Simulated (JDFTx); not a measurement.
TaC under changes of volume

One of the cells (10.985 Å³/atom); the others are scaled copies at fixed shape and fractional positions:

```
Ta C
1.0
     0.00000    2.22300    2.22300
     2.22300    0.00000    2.22300
     2.22300    2.22300    0.00000
Ta C
1 1
Direct
  0.00000 0.00000 0.00000
  0.50000 0.50000 0.50000
```

- Program: JDFTx 1.7.0 (patched build)
- Functional: PBE
- Potentials or basis: PseudoDojo-SR-PBE-0.5-standard
- Cutoff: 1116 eV
- Density cutoff: 4463 eV
- k mesh: 10 × 10 × 10
- Occupations: fermi-dirac, width 0.05 eV
- Spin: no spin polarisation

```csv
volume (Å³/atom),energy over the lowest point (meV/atom),pressure (GPa)
10.326,78.65,31.0
10.546,42.39,21.9
10.766,17.95,13.8
10.985,?,?
11.205,0.00,-0.3
11.425,4.52,-6.3
11.645,16.88,-11.7
```

Q: What does the run at 10.985 Å³/atom give?

A: Energy over the lowest point 4.17 meV/atom; pressure 6.4 GPa.

Worked out: A Birch-Murnaghan fit of order 3 (a polynomial in V^(-2/3)) to the other rows has its minimum at 11.20 Å³/atom with B0 = V·E''(V) = 323 GPa and B' = 4.2. It gives 4.20 meV/atom at 10.985 Å³/atom, against the run's 4.17, and -dE/dV = 6.4 GPa, against 6.4.

Energies are extrapolated to zero smearing.

Timing: 7 timed runs behind this (PBE equation of state; inputs of 2 atoms) took 45 to 51 s of wall time each (median 49 s), on one thread of Arm Neoverse V1. Launch command: `jdftx -c 1 -i TaC.in -o TaC.out`. The hosts were shared with other jobs, which can slow a run.
